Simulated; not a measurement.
A plane-wave DFT run (scalar-relativistic PAW potentials unless the input names others): input and command.

```yaml
crystal:
  lattice:
    - [3.9634387328, 0.0, 0.0]
    - [-1.9817193664, 3.432438629, 0.0]
    - [0.0, 0.0, 5.73528]
  atoms:
    - { symbol: Zn, position: [0.3333333333, 0.6666666667, 0.0] }
    - { symbol: Zn, position: [0.6666666667, 0.3333333333, 0.5] }
    - { symbol: S, position: [0.3333333333, 0.6666666667, 0.385] }
    - { symbol: S, position: [0.6666666667, 0.3333333333, 0.885] }
basis:
  ecutwfc: 420
kpoints:
  mp_grid: { grid: [12, 12, 6] }
hamiltonian:
  xc: pbe
scf:
  occupations: { method: gaussian, width: 0.05 }
  max_iter: 60
output:
  forces: true
  eigenvalues: true
  stress: true
total_charge: 10
```

```bash
dft run input.yaml --threads 1 --pin off --max-ram 2560MiB --backend cpu --events-out ev --progress --plain --runs-dir out
```

Abridged log:
```
Basis set: ecut = 420 eV, 1543 PW (Γ), exchange–correlation on 54×54×80 points (8 copies of the dense FFT grid, shifted against one another)
Bands: 17, of which v1, the nominal top of the filled ones, is band 13 counted from 1 (12 counted from 0)
Symmetry: 12 space group operations
k-points: 76 of 864 (time reversal used)
SCF iter   1: F=—  HF=-8641.357966 eV  |F-HF|=—  |Δ(HF+E_count)|=         —  Δρ=7.21e-1  dr2=2.92e2  ethr=1.77e-3  ⟨swp⟩=6.6  Hψ=8652  notcnv=0
SCF iter   2: F=—  HF=-8631.944259 eV  |F-HF|=—  |Δ(HF+E_count)|=    9.41e0  Δρ=1.62e0  dr2=1.29e3  ethr=1.77e-3  ⟨swp⟩=12.7  Hψ=11584  notcnv=0  defer=193  recentre
SCF iter   3: F=—  HF=-8562.236927 eV  |F-HF|=—  |Δ(HF+E_count)|=    6.97e1  Δρ=5.13e-1  dr2=1.53e2  ethr=1.77e-3  ⟨swp⟩=8.1  Hψ=8953  notcnv=0  defer=8
SCF iter   4: F=—  HF=-8490.375354 eV  |F-HF|=—  |Δ(HF+E_count)|=    7.19e1  Δρ=2.62e-1  dr2=4.87e1  ethr=1.77e-3  ⟨swp⟩=6.5  Hψ=5352  notcnv=0  defer=18
SCF iter   5: F=—  HF=-8486.407606 eV  |F-HF|=—  |Δ(HF+E_count)|=    3.97e0  Δρ=2.29e-1  dr2=3.96e1  ethr=1.77e-3  ⟨swp⟩=3.0  Hψ=3251  notcnv=0  defer=12
SCF iter   6: F=—  HF=-8498.769900 eV  |F-HF|=—  |Δ(HF+E_count)|=    1.24e1  Δρ=3.21e-1  dr2=7.22e1  ethr=1.77e-3  ⟨swp⟩=4.7  Hψ=3803  notcnv=0  defer=11
SCF iter   7: F=—  HF=-8481.079549 eV  |F-HF|=—  |Δ(HF+E_count)|=    1.77e1  Δρ=1.84e-1  dr2=2.56e1  ethr=1.77e-3  ⟨swp⟩=5.0  Hψ=4434  notcnv=0  defer=12
SCF iter   8: F=—  HF=-8479.735464 eV  |F-HF|=—  |Δ(HF+E_count)|=    1.34e0  Δρ=1.87e-1  dr2=2.16e1  ethr=1.77e-3  ⟨swp⟩=3.5  Hψ=3519  notcnv=0  defer=9
   ...
SCF iter  13: F=—  HF=-8475.089052 eV  |F-HF|=—  |Δ(HF+E_count)|=   2.98e-1  Δρ=8.76e-2  dr2=4.69e0  ethr=1.34e-3  ⟨swp⟩=4.4  Hψ=4721  notcnv=0  defer=15
SCF iter  14: F=—  HF=-8474.250905 eV  |F-HF|=—  |Δ(HF+E_count)|=   8.38e-1  Δρ=4.86e-3  dr2=1.70e-2  ethr=1.34e-3  ⟨swp⟩=3.4  Hψ=3590  notcnv=0  defer=12
SCF iter  15: F=—  HF=-8474.248539 eV  |F-HF|=—  |Δ(HF+E_count)|=   2.37e-3  Δρ=1.01e-3  dr2=5.97e-4  ethr=6.54e-5  ⟨swp⟩=2.1  Hψ=2676  notcnv=0  defer=12
SCF iter  16: F=—  HF=-8474.248542 eV  |F-HF|=—  |Δ(HF+E_count)|=   3.45e-6  Δρ=7.87e-4  dr2=3.76e-4  ethr=2.29e-6  ⟨swp⟩=1.8  Hψ=1641  notcnv=0  defer=11
SCF iter  17: F=—  HF=-8474.248516 eV  |F-HF|=—  |Δ(HF+E_count)|=   2.61e-5  Δρ=5.39e-4  dr2=1.74e-4  ethr=1.45e-6  ⟨swp⟩=1.0  Hψ=1282  notcnv=0  defer=11
SCF iter  18: F=—  HF=-8474.248496 eV  |F-HF|=—  |Δ(HF+E_count)|=   1.96e-5  Δρ=1.82e-4  dr2=2.03e-5  ethr=6.67e-7  ⟨swp⟩=1.3  Hψ=1314  notcnv=0  defer=11
SCF iter  19: F=—  HF=-8474.248235 eV  |F-HF|=—  |Δ(HF+E_count)|=   2.62e-4  Δρ=1.71e-5  dr2=2.06e-7  ethr=7.82e-8  ⟨swp⟩=2.2  Hψ=2091  notcnv=0  defer=11
SCF iter  20: F=-8474.248235 eV  HF=-8474.248235 eV  |F-HF|=2.13e-8  |Δ(HF+E_count)|=   1.94e-8  Δρ=6.15e-6  dr2=2.12e-8  ethr=3.85e-10  ⟨swp⟩=10.2  Hψ=8872  notcnv=0
SCF 1 converged in 20 iterations: F = -8474.248235 eV  dr2 = 2.12e-8
SCF converged after 20 iterations
Free energy (F): -8474.248235 eV
Harris-Foulkes:  -8474.248235 eV  (|F-HF|=2.13e-8)
Internal energy: -8474.245226 eV  (E = F + TS)
E sigma→0 (E₀):  -8474.246730 eV
Entropy (-TS):   -0.003008 eV (-0.752 meV/atom)
Fermi energy:    -0.350855 eV
--- Forces (eV/Å), atoms counted from 1 ---
  atom   1  Zn     0.00000000     0.00000000    -1.29353971
  atom   2  Zn     0.00000000     0.00000000    -1.29353971
  atom   3  S      0.00000000     0.00000000     1.29350907
  atom   4  S      0.00000000     0.00000000     1.29350907
--- Stress (GPa, compression-positive) ---
       -1.061248       0.000000       0.000000
        0.000000      -1.061248       0.000000
        0.000000       0.000000      15.139847
  P = ⅓ Tr σ = 4.3391 GPa (43.391 kbar)
```

Q: Find the fault.

A: The fault is a net charge on a solid that should be neutral, 10 electrons a cell too few, offset by a uniform background, so that energy and pressure hang on that convention (total_charge: not typed → 10, the first being the value of the sound run). Setting it back cures it. The run converged all the same, with a total energy on another zero, pressure 4.34 GPa (with the neutralising background of the charged cell), largest force 1.294 eV/Å, no gap on the mesh, so convergence alone doesn't show that an input is right. A reference run from the same start on usual settings converged with pressure 3.76 GPa, largest force 0.748 eV/Å, gap on the mesh 2.04 eV.

It took 62 s on 1 thread of AMD EPYC (Zen 3), with other jobs on the host, peak memory 0.38 GiB.